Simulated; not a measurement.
SiGe (P6_3mc) from a database of computed structures, relaxed with r2SCAN, was run under altered settings. All numbers are computed, without spin polarisation but where a row says otherwise.

```
CELL_PARAMETERS angstrom
3.90542 0.00000 0.00000
-1.95271 3.38219 0.00000
0.00000 0.00000 6.45057
ATOMIC_POSITIONS crystal
Si 0.66667 0.33333 0.87452
Si 0.33333 0.66667 0.37452
Ge 0.66667 0.33333 0.50048
Ge 0.33333 0.66667 0.00048
```

The base run's other keys:
```yaml
kpoints:
  mp_grid: { grid: [6, 6, 2] }
hamiltonian:
  xc: hse06
scf:
  occupations: { method: fixed }
  n_extra_bands: 5
```

It takes 16 iterations with 1689 plane waves at 420 eV and 14 k points, and leaves a mean stress of +0.27 GPa. The gap over this mesh is 0.974 eV. It ran on 4 threads of Arm Neoverse N1 (shared host).

Outcomes, with energy and stress as changes against the base:
```
                                     setting    outcome  ΔF (meV/atom)  Δ mean stress (GPa)  gap on the mesh (eV)  iterations  wall time
    PBE hybrid, exx coeff 0.1, omega 0.1 1/Å  converged              –                 +1.1                 0.755          13       32 s
 PBE hybrid, exx coeff 0.2, omega 0.2078 1/Å  converged              –                 +0.4                 0.863          15       32 s
PBE hybrid, exx coeff 0.05, omega 0.2078 1/Å  converged              –                 +1.6                 0.548          11       27 s
       PBE hybrid, exx coeff 1.5, unscreened    refused              –                    –                     –           –     0.04 s
          scf.occupations: fermi_dirac 0.001  converged            0.0                  0.0                 0.974          16       32 s
```
A dash marks a value that wasn't obtained or can't be compared. Stress is positive in compression. The base took 33 s. The base's mesh is coarse for a hybrid, so its own values aren't converged.

- PBE hybrid, exx coeff 0.1, omega 0.1 1/Å. That is 10 % exact exchange, screened with ω = 0.1 1/Å, against HSE06's 25 % screened at 0.208 1/Å. The mean stress moves by +1.1 GPa and the gap on the mesh by -0.218 eV (to 0.755). Totals of different functionals aren't comparable. The program warns that on this mesh the truncation of the exchange isn't bounded, so part of the change can be an error of the mesh.
- PBE hybrid, exx coeff 0.2, omega 0.2078 1/Å. That is 20 % exact exchange, screened with ω = 0.2078 1/Å, against HSE06's 25 % screened at 0.208 1/Å. The mean stress moves by +0.4 GPa and the gap on the mesh by -0.110 eV (to 0.863). Totals of different functionals aren't comparable.
- PBE hybrid, exx coeff 0.05, omega 0.2078 1/Å. That is 5 % exact exchange, screened with ω = 0.2078 1/Å, against HSE06's 25 % screened at 0.208 1/Å. The mean stress moves by +1.6 GPa and the gap on the mesh by -0.426 eV (to 0.548). Totals of different functionals aren't comparable.
- PBE hybrid, exx coeff 1.5, unscreened. The program doesn't start. Error: invalid value for `hamiltonian.xc.exx.coeff`: must be finite and in (0, 1]; got 1.5

Within 1 meV an atom, 0.1 GPa and 0.005 eV of the base stay: scf.occupations: fermi_dirac 0.001.

The runs are scalar-relativistic, without spin-orbit coupling.

The stress of a hybrid is loosely converged in these runs.

The meshes of the hybrids are coarse, so their gaps aren't converged to the digits shown.
